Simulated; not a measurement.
# OsO2 (P4_2/mnm): notebook, part 2 of 2

Earlier steps stand in the parts before.

## (3) Relaxation of cell and atoms, PBE, target pressure 10 GPa, at which the enthalpy is minimised

File input.yaml:

```yaml
crystal:
  lattice:
    - [4.5003, 0.0, 0.0]
    - [0.0, 4.5003, 0.0]
    - [0.0, 0.0, 3.1839]
  atoms:
    - { symbol: Os, position: [0.5, 0.5, 0.5] }
    - { symbol: Os, position: [0.0, 0.0, 0.0] }
    - { symbol: O, position: [0.8081, 0.1919, 0.5] }
    - { symbol: O, position: [0.6919, 0.6919, 0.0] }
    - { symbol: O, position: [0.1919, 0.8081, 0.5] }
    - { symbol: O, position: [0.3081, 0.3081, 0.0] }
hamiltonian:
  xc: pbe
  pseudopotentials: { kind: paw }
kpoints:
  mp_grid: { grid: [5, 5, 6] }
scf:
  occupations: { method: fermi_dirac, width: 0.05 }
output:
  forces: true
  stress: true
  eigenvalues: true
relax:
  f_tol: 0.01
  max_steps: 40
  cell: { stress_tol: 0.05, p_target: 10.0 }
```

Potentials or basis: built-in PAW.

On the command line:

```
$ dft run input.yaml --threads 2 --pin off --max-ram 5632MiB --backend cpu --events-out ev --progress --plain --runs-dir out
```

What it wrote:

```text
Warning: RAYON_NUM_THREADS=2 ignored (pool sized by the plan → 2); use --threads N
Engine: dft, x86_64-unknown-linux-gnu
Pseudopotentials: kind: paw
Pseudopotential: Os, paw, valence charge 16, recommended cutoff 420 eV (normal), Os.paw
Pseudopotential: O, paw, valence charge 6, recommended cutoff 420 eV (normal), O.paw
Functional definition: PBE
  parameter kappa = 0.804
  parameter beta = 0.06672455060314922
  exchange = pbe_x(kappa = kappa, mu = beta*pi^2/3)
  correlation = pbe_c(beta = beta)
Crystal: 6 atoms, lattice volume = 64.483 Å³
Basis set: ecut = 420 eV, 1243 PW (Γ), exchange–correlation on 64×64×48 points (8 copies of the dense FFT grid, shifted against one another)
Bands: 34, of which v1, the nominal top of the filled ones, is band 28 counted from 1 (27 counted from 0)
Symmetry: 16 space group operations
Space group: P42/mnm (ITA 136), of the structure as read, at distance tolerance 4.0e-5 Å
k-points: 24 of 150
Non-local potential: Os, projectors of the file, l = 0: 3, l = 1: 2, l = 2: 2, l = 3: 1
Non-local potential: O, projectors of the file, l = 0: 2, l = 1: 2, l = 2: 1
PAW form: soft (Blöchl's): semilocal exchange-correlation on the pseudo side does not see the compensation charge
PAW one-centre angular grid: Os, 590 points (default); XC on 64 Gauss nodes
PAW one-centre angular grid: O, 110 points (default); XC on 64 Gauss nodes
Initial density: superposition of atomic densities (neutral atoms: chi_scale 0, normalization atom), corrected by the library's trained network
Initial wavefunctions: pseudopotential atomic-orbital guess
Functional: x = pbe(κ = 0.804, μ = 0.2195149727645171), c = pbe(β = 0.06672455060314922)
SCF iter   1: F=—  HF=-25034.320745 eV  |F-HF|=—  |Δ(HF+E_count)|=         —  Δρ=1.12e-2  dr2=3.00e-2  ethr=1.77e-3  ⟨swp⟩=5.7  Hψ=3091  notcnv=0  defer=5
preconditioner: auto → LDOS  [metal: Δε(μ)=0.019 eV  Ē_g=10.785 eV  σ=0.050 eV  W_gap=0.09  n_scr=18 (ndim 8)  ℏωp=29.2 eV  f_vac=0.028  D(μ)=3.83/eV (n_scr^D=38)  β→1.0]
SCF iter   2: F=—  HF=-25034.317447 eV  |F-HF|=—  |Δ(HF+E_count)|=   3.30e-3  Δρ=3.47e-3  dr2=3.39e-3  ethr=5.35e-5  ⟨swp⟩=2.3  Hψ=1721  notcnv=0  defer=6
SCF iter   3: F=—  HF=-25034.316233 eV  |F-HF|=—  |Δ(HF+E_count)|=   1.21e-3  Δρ=8.57e-4  dr2=3.37e-4  ethr=6.06e-6  ⟨swp⟩=2.1  Hψ=1445  notcnv=0  defer=6
SCF iter   4: F=—  HF=-25034.316159 eV  |F-HF|=—  |Δ(HF+E_count)|=   7.40e-5  Δρ=2.45e-4  dr2=3.29e-5  ethr=6.02e-7  ⟨swp⟩=2.0  Hψ=1168  notcnv=0  defer=6
SCF iter   5: F=—  HF=-25034.316030 eV  |F-HF|=—  |Δ(HF+E_count)|=   1.30e-4  Δρ=7.22e-5  dr2=2.31e-6  ethr=5.87e-8  ⟨swp⟩=2.4  Hψ=1258  notcnv=0  defer=6
SCF iter   6: F=-25034.316029 eV  HF=-25034.316029 eV  |F-HF|=1.19e-8  |Δ(HF+E_count)|=   3.60e-7  Δρ=1.18e-5  dr2=5.11e-8  ethr=1.79e-10  ⟨swp⟩=4.2  Hψ=3638  notcnv=0
SCF 1 converged in 6 iterations: F = -25034.316029 eV  dr2 = 5.11e-8
relax step   1: F+E_penalty+E_count = -25034.31602931 eV  Δ(F+E_penalty+E_count) = +0.000e0 eV  max|allowed force component| = 7.027e-3 eV/Å  Δτ_max = 0.0000 Å  P = +3.537 GPa  Ω = 64.483 Å³  (6 SCF iters, dr2 threshold 1.00e-7 eV, accepted)
Crystal: 6 atoms, lattice volume = 62.943 Å³
[... 49 lines left out ...]
relax step   6: F+E_penalty+E_count = -25034.26041553 eV  Δ(F+E_penalty+E_count) = +2.125e-3 eV  max|allowed force component| = 2.101e-4 eV/Å  Δτ_max = 0.0001 Å  P = +9.994 GPa  Ω = 63.019 Å³  energy of the carried Pulay correction = +1.798e-4 eV  (3 SCF iters, dr2 threshold 1.32e-7 eV, accepted)
iter 1 solved again at ethr=6.56e-8 eV; its pass at ethr=3.10e-3 eV (dr2=3.67e-5 eV) is discarded
SCF iter   1: F=—  HF=-25034.260247 eV  |F-HF|=—  |Δ(HF+E_count)|=         —  Δρ=1.12e-5  dr2=3.97e-8  ethr=6.56e-8  ⟨swp⟩=3.2  Hψ=5235  notcnv=0
SCF iter   2: F=—  HF=-25034.260242 eV  |F-HF|=—  |Δ(HF+E_count)|=   4.65e-6  Δρ=8.21e-6  dr2=2.93e-8  ethr=7.10e-11  ⟨swp⟩=2.6  Hψ=1544  notcnv=0
SCF iter   3: F=—  HF=-25034.260242 eV  |F-HF|=—  |Δ(HF+E_count)|=   9.75e-9  Δρ=2.09e-6  dr2=1.75e-9  ethr=5.23e-11  ⟨swp⟩=2.6  Hψ=1381  notcnv=0
SCF iter   4: F=—  HF=-25034.260242 eV  |F-HF|=—  |Δ(HF+E_count)|=  1.82e-11  Δρ=8.53e-7  dr2=1.58e-10  ethr=3.13e-12  ⟨swp⟩=2.0  Hψ=1185  notcnv=0
SCF iter   5: F=-25034.260242 eV  HF=-25034.260242 eV  |F-HF|=3.64e-12  |Δ(HF+E_count)|=  1.82e-11  Δρ=1.69e-7  dr2=1.14e-11  ethr=1.00e-12  ⟨swp⟩=4.1  Hψ=2742  notcnv=0
SCF 7 converged in 5 iterations: F = -25034.260242 eV  dr2 = 1.14e-11
relax step   7: F+E_penalty+E_count = -25034.26024191 eV  Δ(F+E_penalty+E_count) = +1.736e-4 eV  max|allowed force component| = 2.196e-4 eV/Å  Δτ_max = 0.0000 Å  P = +9.991 GPa  Ω = 63.019 Å³  stress off target by 1.08e-2 GPa  SCF on the basis re-selected at this cell (its energy is not comparable with the rows above)  (5 SCF iters)
basis re-selected at this cell: Δ(F+E_penalty+E_count) = +1.736e-4 eV, ΔP = -0.003 GPa vs the last step (what re-selecting the basis moved, of the pressure what is left beyond the Pulay correction that the steps carried, after the strain that the cell walked since its last selection, with what the two solves' SCF thresholds leave and, on support functions, any second-order correction that the steps lacked; it is no measure of the basis error at this ecutwfc). This SCF's stress stands 1.08e-2 GPa from its target on what of the cell is left free (relax.cell.stress_tol is 5.00e-2 GPa) and its largest allowed force component is 2.20e-4 eV/Å (relax.f_tol is 1.00e-2 eV/Å): within both
SCF converged after 5 iterations
Free energy (F): -25034.260242 eV
Harris-Foulkes:  -25034.260242 eV  (|F-HF|=3.64e-12)
Internal energy: -25034.230201 eV  (E = F + TS)
E sigma→0 (E₀):  -25034.245222 eV
Entropy (-TS):   -0.030041 eV (-5.007 meV/atom)
Fermi energy:    14.867902 eV
--- Per-component energies (eV) ---
  E_band       = -383.334715
  E_kinetic    = 1826.780919
  E_local      = -3711.423415  (includes V_loc(G=0)·N_el)
  E_nonlocal   = 190.027300
  E_hartree    = 1406.107061
  E_xc         = -823.937086
  E_vxc        = -938.746374  (∫ρ·V_xc dr)
  E_paw        = -18656.569500  (= ΣΔE_a)
  E_vpaw       = -562.197234  (= ΣTr[D̂ρ^β])
  E_aug_tail   = 0.009904  (compensation charges beyond the density's cutoff)
  E_ewald      = -5265.225384
  E_smearing   = -0.030041  (= −TS)
  E_closure    = 0.000000  (closes the sum)
  Σ components = -25034.260242   (vs F -25034.260242, Δ=0.00e0)
--- Forces (eV/Å), atoms counted from 1 ---
  atom   1  Os     0.00000000     0.00000000     0.00000000
  atom   2  Os     0.00000000     0.00000000     0.00000000
  atom   3  O     -0.00021964     0.00021964     0.00000000
  atom   4  O      0.00021964     0.00021964     0.00000000
  atom   5  O      0.00021964    -0.00021964     0.00000000
  atom   6  O     -0.00021964    -0.00021964     0.00000000
  max |Σ_I F_I| component: 3.47e-18 eV/Å
--- Stress (GPa, compression-positive) ---
        9.989160       0.000000       0.000000
        0.000000       9.989160       0.000000
        0.000000       0.000000       9.994516
  P = ⅓ Tr σ = 9.9909 GPa (99.909 kbar)
--- Band table (eV; the first three rows and the last of 24) ---
  k-point 0: bands = ["-71.8970", "-71.8938", "-31.6678", "-31.6678", "-31.2932", "-31.2645", "-31.1521", "-31.1521", "-6.6190", "-5.4350", "-4.1828", "-4.1828", "5.0407", "5.3157", "6.7745", "7.0216", "7.0216", "9.5322", "9.8709", "9.8709", "11.0990", "11.6916", "11.6916", "12.1696", "13.3923", "13.5405", "13.5405", "13.6177", "13.7235", "17.1061", "17.1384", "19.4067", "20.3276", "20.3276"]
  k-point 1: bands = ["-71.8959", "-71.8931", "-31.6647", "-31.6647", "-31.3303", "-31.3057", "-31.1466", "-31.1466", "-6.3499", "-5.2860", "-4.3397", "-4.3397", "5.4120", "5.5827", "7.0616", "7.2029", "7.2029", "8.7165", "10.0131", "10.0922", "10.0922", "10.9503", "10.9503", "11.7842", "13.6770", "13.9481", "14.0226", "14.3187", "14.3187", "16.7963", "17.6608", "19.6337", "19.6337", "20.1041"]
  k-point 2: bands = ["-71.8933", "-71.8917", "-31.6585", "-31.6585", "-31.4024", "-31.3884", "-31.1357", "-31.1357", "-5.7180", "-5.0530", "-4.6369", "-4.6369", "6.1654", "6.3291", "7.4965", "7.6066", "7.6066", "7.8915", "8.5309", "9.8778", "9.8778", "10.6108", "10.6191", "10.6191", "13.9966", "14.1569", "14.3771", "15.3872", "15.3872", "15.9998", "18.5807", "18.7239", "18.7239", "19.7362"]
  k-point 23: bands = ["-71.8915", "-71.8915", "-31.6580", "-31.6565", "-31.4338", "-31.4319", "-31.1311", "-31.1308", "-5.1655", "-5.0249", "-4.8864", "-4.7427", "6.3797", "6.7183", "6.8339", "6.9170", "7.5076", "8.0611", "9.3672", "9.4854", "10.3741", "10.5517", "11.2914", "11.4624", "13.8111", "14.2116", "14.2369", "14.3909", "15.1953", "15.7768", "17.8483", "18.2535", "19.4585", "19.9182"]
--- Relaxed structure (5 steps of the walk, 5 accepted, 2 SCFs on fresh bases) ---
  F+E_penalty+E_count = -25034.26024191 eV   max|allowed force component| = 2.196e-4 eV/Å   (the final SCF, on the basis selected at the relaxed cell)
  cell:  # Å, volume = 63.0191 Å³
    - [4.44474378351203, -9.456110936726827e-35, 0.0]
    - [-9.456110936726827e-35, 4.44474378351203, 0.0]
    - [0.0, 0.0, 3.1899112473219935]
  atoms:
    - { symbol: Os, position: [0.5, 0.5, 0.5] }
    - { symbol: Os, position: [-1.2861494729027816e-19, -7.905113833451396e-21, 0.0] }
    - { symbol: O, position: [0.8091353499196579, 0.19086465008034226, 0.5] }
    - { symbol: O, position: [0.6908646500803423, 0.6908646500803423, 0.0] }
    - { symbol: O, position: [0.19086465008034226, 0.8091353499196579, 0.5] }
    - { symbol: O, position: [0.30913534991965774, 0.30913534991965774, 0.0] }
```

It took 11 s on 2 threads of Intel Xeon at 2.70GHz, shared host; peak memory 0.4 GiB.

What came out:

| Quantity | Value |
| --- | --- |
| Free energy | -25034.2602 eV |
| Relaxed volume | 10.50 Å³/atom |
| Relaxed cell | a = 4.445 Å, b = 4.445 Å, c = 3.190 Å, α = 90.00°, β = 90.00°, γ = 90.00° |
| Space group after relaxing (to 0.05 Å) | P4_2/mnm (No. 136) |
| Energy change on relaxing (the enthalpy is what falls) | +9.3 meV/atom |
| Ionic steps | 7 |
| Pressure after relaxing | 10.0 GPa |
| Band gap on the k mesh | none (metal or under the smearing width) |

The path:
| step | energy change (eV) | largest force (eV/Å) | volume (Å³) |
| --- | --- | --- | --- |
| 1 | 0.0000 | 0.0099 | 64.48 |
| 2 | 0.0545 | 0.0336 | 62.94 |
| 3 | 0.0475 | 0.0082 | 63.06 |
| 4 | 0.0475 | 0.0044 | 63.06 |
| 5 | 0.0535 | 0.0042 | 63.06 |
| 6 | 0.0556 | 0.0003 | 63.02 |
| 7 | 0.0558 | 0.0003 | 63.02 |

Final structure:
```cif
data_structure
_symmetry_space_group_name_H-M 'P 1'
_symmetry_Int_Tables_number 1
_cell_length_a 4.4447
_cell_length_b 4.4447
_cell_length_c 3.1899
_cell_angle_alpha 90.000
_cell_angle_beta 90.000
_cell_angle_gamma 90.000
_cell_volume 63.02
loop_
_atom_site_label
_atom_site_type_symbol
_atom_site_fract_x
_atom_site_fract_y
_atom_site_fract_z
_atom_site_occupancy
Os1 Os 0.50000 0.50000 0.50000 1
Os2 Os 0.00000 0.00000 0.00000 1
O1 O 0.80914 0.19086 0.50000 1
O2 O 0.69086 0.69086 0.00000 1
O3 O 0.19086 0.80914 0.50000 1
O4 O 0.30914 0.30914 0.00000 1
```

Caveat: the plane-wave basis is chosen anew once the cell has moved, so the energies of steps on either side of that aren't comparable; the pressure holds a Pulay correction of +0.8 GPa for the finite cutoff.
